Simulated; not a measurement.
Crystal: KCo2S2.

```
Co K S
1.0
    -1.83670    1.83670    6.82770
     1.83670   -1.83670    6.82770
     1.83670    1.83670   -6.82770
Co K S
2 1 2
Direct
  0.75000 0.25000 0.50000
  0.25000 0.75000 0.50000
  0.00000 0.00000 0.00000
  0.35473 0.35473 0.00000
  0.64527 0.64527 0.00000
```

The cell comes from a database or a generator and needn't be the stable form of this composition.

| Property | Result |
| --- | --- |
| Program | unnamed code |
| Task | single point |
| Functional | PBE |
| Potentials or basis | built-in PAW |
| Cutoff | 420 eV (not typed: the program's choice for these potentials) |
| k mesh | 10 × 10 × 10 |
| Occupations | fermi-dirac, width 0.05 eV |
| Spin | collinear spin, ferromagnetic start |
| Starting moments | [2.0, 2.0, 0.0, 0.0, 0.0] μB |

On this cell: pressure -1.1 GPa; largest force 0.647 eV/Å; net moment 4.31 μB per cell; site moments Co +1.87; K +0.02; S +0.16 μB; band gap on the k mesh none (metal or under the smearing width).

The same run follows on a disturbed copy (atoms moved at random, drawn with an rms of 0.05 Å):

```
CELL_PARAMETERS angstrom
-1.83670 1.83670 6.82770
1.83670 -1.83670 6.82770
1.83670 1.83670 -6.82770
ATOMIC_POSITIONS crystal
Co 0.75207 0.25654 0.51339
Co 0.24276 0.74853 0.49054
K 0.99255 0.00638 0.99892
S 0.34341 0.35359 0.98339
S 0.65252 0.65133 0.01648
```

What does the disturbed cell give?

The energy (extrapolated to zero smearing) moves by +11.8 meV/atom; pressure -1.1 GPa; largest force 0.857 eV/Å; net moment 4.50 μB per cell; site moments Co +1.93, +1.94; K +0.02; S +0.18, +0.17 μB; band gap on the k mesh none (metal or under the smearing width).

Forces on the atoms (eV/Å):
```
Co  -0.134 -0.294  0.189
Co   0.092  0.302  0.008
K   -0.021  0.026 -0.012
S    0.086  0.258 -0.813
S   -0.022 -0.291  0.628
```

Stress tensor (GPa, compression positive):
```
-0.32  0.05  0.13
 0.05 -0.40  1.10
 0.13  1.10 -2.58
```

Of two timed runs behind this (PBE single point; inputs of 5 atoms), the shorter took 42 s of wall time and the longer 5.3 min, on 2 threads of Intel Xeon at 2.7 GHz. Launch command: `dft run input.yaml --threads 2 --pin off --max-ram 5120MiB --backend cpu --events-out ev --progress --plain --runs-dir out`. The hosts were shared, so the times are rough. The program was a development build.
